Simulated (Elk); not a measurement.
PrZn: computed DOS

```xyz
2
Lattice="3.7029 0.0000 0.0000 0.0000 3.7029 0.0000 0.0000 0.0000 3.7029" Properties=species:S:1:pos:R:3 pbc="T T T"
Pr    0.0000    0.0000    0.0000
Zn    1.8514    1.8514    1.8514
```

The cell is the one relaxed in the Materials Project (mp-460), not relaxed further here; entries there can be hypothetical.

Semilocal functionals without a Hubbard term describe localised f shells poorly; where the shell is localised, the real material differs.

Runs of this kind can end on a higher state of the open shell or of the magnetic order, so this needn't be the ground state of the method.

Spin–orbit coupling is left out, though it moves levels of the heavy atoms by tenths of an eV or more.

Level of theory: DFT, PBE, all-electron APW+lo, Dirac cores, scalar-relativistic bands (Elk 11.2.3 with local patches).

Numerical set-up: a Γ-centred 9×9×9 k mesh, Fermi–Dirac smearing of 0.0272 eV, R·Kmax = 8 on the mean sphere radius, lmax = 10, spin-polarised from start moments Pr1 up, ending with a cell moment of 2.79 μB; no run of a second program bears this one out, and levels, gaps and moments can depend on Elk's basis and start.

States per eV and cell, averaged over 0.4 eV, from -5.9 to 3.9 eV, with energies (bin centres) from the Fermi level; empty bins are left out. The partial columns, the largest 5 alone, are parts inside the muffin-tin spheres by angular momentum, or the part between the spheres (interstitial), summed over atoms of an element and both spins.

| E (eV) | spin-up | spin-down | Pr f | interstitial | Pr d | Zn p | Zn s |
| --- | --- | --- | --- | --- | --- | --- | --- |
| -5.8 | 0.07 | 0.03 | 0.00 | 0.06 | 0.00 | 0.00 | 0.03 |
| -5.4 | 0.12 | 0.08 | 0.00 | 0.11 | 0.00 | 0.00 | 0.06 |
| -5.0 | 0.17 | 0.13 | 0.00 | 0.16 | 0.00 | 0.00 | 0.10 |
| -4.7 | 0.25 | 0.19 | 0.00 | 0.23 | 0.01 | 0.01 | 0.15 |
| -4.3 | 0.58 | 0.30 | 0.00 | 0.43 | 0.05 | 0.01 | 0.31 |
| -3.9 | 0.95 | 0.83 | 0.01 | 0.83 | 0.14 | 0.02 | 0.65 |
| -3.5 | 0.34 | 0.81 | 0.01 | 0.53 | 0.10 | 0.02 | 0.42 |
| -3.1 | 0.07 | 0.17 | 0.00 | 0.11 | 0.03 | 0.01 | 0.08 |
| -2.7 | 0.03 | 0.05 | 0.00 | 0.04 | 0.01 | 0.00 | 0.02 |
| -2.3 | 0.08 | 0.02 | 0.00 | 0.06 | 0.01 | 0.01 | 0.01 |
| -2.0 | 0.24 | 0.06 | 0.01 | 0.18 | 0.04 | 0.04 | 0.01 |
| -1.6 | 0.57 | 0.21 | 0.02 | 0.44 | 0.13 | 0.11 | 0.01 |
| -1.2 | 1.07 | 0.49 | 0.09 | 0.85 | 0.27 | 0.22 | 0.02 |
| -0.8 | 1.00 | 0.95 | 0.22 | 0.98 | 0.33 | 0.25 | 0.02 |
| -0.4 | 2.72 | 0.92 | 1.86 | 0.99 | 0.41 | 0.23 | 0.02 |
| 0.0 | 7.33 | 0.70 | 6.05 | 1.12 | 0.52 | 0.19 | 0.02 |
| 0.4 | 4.37 | 1.07 | 3.90 | 0.85 | 0.44 | 0.14 | 0.01 |
| 0.7 | 4.88 | 0.86 | 4.39 | 0.72 | 0.44 | 0.10 | 0.01 |
| 1.1 | 1.63 | 1.93 | 2.24 | 0.65 | 0.47 | 0.10 | 0.02 |
| 1.5 | 1.29 | 8.67 | 7.56 | 1.21 | 0.85 | 0.18 | 0.03 |
| 1.9 | 1.13 | 6.77 | 5.89 | 0.96 | 0.69 | 0.22 | 0.04 |
| 2.3 | 0.95 | 2.21 | 1.58 | 0.68 | 0.65 | 0.16 | 0.02 |
| 2.7 | 0.66 | 1.39 | 0.61 | 0.59 | 0.64 | 0.12 | 0.02 |
| 3.1 | 1.09 | 1.15 | 0.40 | 0.72 | 0.84 | 0.12 | 0.04 |
| 3.4 | 1.00 | 0.77 | 0.17 | 0.60 | 0.78 | 0.08 | 0.03 |
| 3.8 | 0.52 | 1.19 | 0.13 | 0.57 | 0.83 | 0.06 | 0.02 |

**Question.** Which of the resolved shells contributes most within 0.3 eV of the Fermi level?

**Answer.** Pr f, with 75 % of all states there; Pr d follows with 7 %.

**Question.** Where is the centre of the filled Pr f states between -15 eV and the top of the filled states?

**Answer.** -0.30 eV from the Fermi level.

Time and hardware: the Elk run behind this (2 atoms in its input) took 4.1 min of wall time on one thread (processor not recorded).
